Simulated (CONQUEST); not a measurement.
MoS2, a slab with vacuum:

```
Mo S
1.0
     3.18413    0.00000    0.00000
     0.00000    5.51507    0.00000
     0.00000    0.00000   17.33460
Mo S
2 4
Direct
  0.00000 0.00000 0.00000
  0.50000 0.50000 0.00000
  0.00000 0.66667 0.08949
  0.50000 0.16667 0.08949
  0.00000 0.66667 0.91051
  0.50000 0.16667 0.91051
```

- Program: CONQUEST 1.3
- Task: single point
- Functional: PBEsol
- Potentials or basis: PseudoDojo NC PBEsol, DZP, grid cutoff 120 Ha
- k mesh: 8 × 5 × 2
- Occupations: fermi-dirac, width 0.05 eV
- Spin: no spin polarisation

On this cell: largest force 0.225 eV/Å; band gap on the k mesh 1.61 eV.

The same run follows on a disturbed copy (atoms moved at random, drawn with an rms of 0.05 Å):

```
CELL_PARAMETERS angstrom
3.18413 0.00000 0.00000
0.00000 5.51507 0.00000
0.00000 0.00000 17.33460
ATOMIC_POSITIONS crystal
Mo 0.48471 0.50145 0.00047
Mo 0.98471 0.00145 0.00047
S 0.49538 0.16569 0.08944
S 0.99538 0.66569 0.08944
S 0.49431 0.16087 0.91047
S 0.99431 0.66087 0.91047
```

Question: What changes?

Answer: The energy moves by +7.0 meV/atom; largest force 0.925 eV/Å; band gap on the k mesh 1.61 eV.

Forces in eV/Å, atoms in the order of the input:
```
Mo   0.685 -0.553 -0.283
Mo   0.685 -0.553 -0.283
S   -0.361  0.164  0.388
S   -0.361  0.164  0.388
S   -0.319  0.387 -0.124
S   -0.319  0.387 -0.124
```

Stress tensor (GPa, compression positive):
```
-0.48 -0.25 -0.06
-0.25 -0.87 -0.35
-0.06 -0.35  0.81
```

Caveats: the box holds several primitive cells, so bands are folded and the points are those of the box's own zone; the basis of atomic orbitals isn't converged, which shifts pressures, moduli and gaps.

A k mesh can miss the band edges.

Of two timed runs behind this (PBEsol single point), the shorter took 2 min of wall time and the longer 2.4 min, on one thread of Intel Xeon 6975P-C (Granite Rapids). Launch command: `OMP_NUM_THREADS=1 Conquest`. The hosts were shared with other jobs.
